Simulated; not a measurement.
Input for the program (plane-wave DFT), Li3Ga2:

```yaml
crystal:
  lattice:
    - [2.1834993638, 1.2606439455, 4.632]
    - [-2.1834993638, 1.2606439455, 4.632]
    - [0.0, -2.521287891, 4.632]
  atoms:
    - { symbol: Li, position: [0.405, 0.405, 0.405] }
    - { symbol: Li, position: [0.595, 0.595, 0.595] }
    - { symbol: Li, position: [0.0, 0.0, 0.0] }
    - { symbol: Ga, position: [0.8013, 0.8013, 0.8013] }
    - { symbol: Ga, position: [0.1987, 0.1987, 0.1987] }
total_charge: 2
basis:
  ecutwfc: 420
kpoints:
  mp_grid: { grid: [6, 6, 6] }
hamiltonian:
  xc: pbe
scf:
  occupations: { method: gaussian, width: 0.1 }
output:
  forces: true
  stress: false
  eigenvalues: true
```

Command:

```bash
dft run input.yaml --threads 1 --pin off --max-ram 1331MiB --backend cpu --events-out ev --progress --plain --runs-dir out
```

Output, shortened (HF is the Harris–Foulkes energy, dr2 the density residual in eV):

```text
Pseudopotential: Li, paw, valence charge 3, recommended cutoff 420 eV (normal)
Pseudopotential: Ga, paw, valence charge 13, recommended cutoff 420 eV (normal)
Crystal: 5 atoms, lattice volume = 76.501 Å³
Basis set: ecut = 420 eV, 1509 PW (Γ), exchange–correlation on 72×72×72 points (8 copies of the dense FFT grid, shifted against one another)
Bands: 22, of which v1, the nominal top of the filled ones, is band 17 counted from 1 (16 counted from 0)
Symmetry: 12 space group operations
Space group: R-3m (ITA 166), of the structure as read, at distance tolerance 4.2e-5 Å
k-points: 32 of 216
Initial density: superposition of atomic densities (neutral atoms scaled as one to the charged cell's electrons: chi_scale 0, normalization atom), corrected by the library's trained network
SCF iter   1: HF=-8201.683874 eV  Δρ=1.87e-1  dr2=2.03e1
SCF iter   2: HF=-8195.562570 eV  Δρ=7.81e-2  dr2=5.59e0
SCF iter   3: HF=-8192.981191 eV  Δρ=1.74e-2  dr2=3.49e-1
SCF iter   4: HF=-8192.955338 eV  Δρ=6.37e-3  dr2=2.56e-2
   ...
SCF iter   7: HF=-8193.010420 eV  Δρ=3.96e-5  dr2=1.57e-6
SCF iter   8: HF=-8193.010411 eV  Δρ=5.39e-6  dr2=2.14e-8
SCF iter   9: F=-8193.010411 eV  HF=-8193.010411 eV  Δρ=5.19e-7  dr2=4.90e-10
SCF 1 converged in 9 iterations: F = -8193.010411 eV  dr2 = 4.90e-10
SCF converged after 9 iterations
Free energy (F): -8193.010411 eV
E sigma→0 (E₀):  -8193.003124 eV
Entropy (-TS):   -0.014576 eV (-2.915 meV/atom)
Fermi energy:    5.211121 eV
--- Forces (eV/Å), atoms counted from 1 ---
  atom   1  Li     0.00000000     0.00000000    -0.10385834
  atom   2  Li    -0.00000000     0.00000000     0.10385834
  atom   3  Li    -0.00000000     0.00000000     0.00000000
  atom   4  Ga     0.00000000     0.00000000     0.35242119
  atom   5  Ga     0.00000000    -0.00000000    -0.35242119
```

The inputs are trials, many of them unsound on purpose. Their numbers show the effect of the settings and aren't properties of the material. The charged cell sits in a uniform compensating background.

Timing: of two timed runs behind this (PBE single point; inputs of 5 atoms), the shorter took 6.7 s of wall time and the longer 8.1 s, on one thread (processor not recorded). The program was a development build.
